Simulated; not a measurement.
Runs of the program on ZnNi. The structure is tetragonal, space group P4/mmm (No. 123). The conventional cell has a = 2.754 Å, b = 2.754 Å, c = 3.214 Å, α = 90.00°, β = 90.00°, γ = 90.00°. Around Zn (site symmetry 4/mmm) lie 8 Ni at 2.52 Å and 4 Zn at 2.75 Å. Around Ni (site symmetry 4/mmm) lie 8 Zn at 2.52 Å and 4 Ni at 2.75 Å.

```csv
level,pressure (GPa),moment (μB),relaxed volume (Å³/atom)
BLYP,0.0,0.00,12.76
revPBE,0.0,0.00,12.36
PBE,0.0,0.00,(b)
RPBE,0.0,0.00,(a)
PBEsol,0.0,0.00,11.47
LDA,0.0,0.00,11.04
```

Alike in all rows: task relaxation of cell and atoms; potentials or basis all-electron LAPW, scalar-relativistic; spin collinear, ferromagnetic start; cell relaxed; k mesh 7 × 7 × 6; smearing fermi-dirac 0.05 eV; basis error allowed 0.001 eV/atom.

**Question.** Fill in the values left out.

**Answer.** (a) 12.48; (b) 12.08.

Caveats: the k mesh is thin for a metal, which can move the energy by tens of meV per atom; the starting moments weren't kept.

Time and hardware: 6 timed runs behind this (inputs of 2 atoms) needed 59 to 68 s of wall time each (median 60 s), on 2 threads of Arm Neoverse V1. Among them: PBE cell relaxation, 59 s; BLYP cell relaxation, 68 s. Each time covers all that its run computed. The hosts were shared, and the program was a development build.
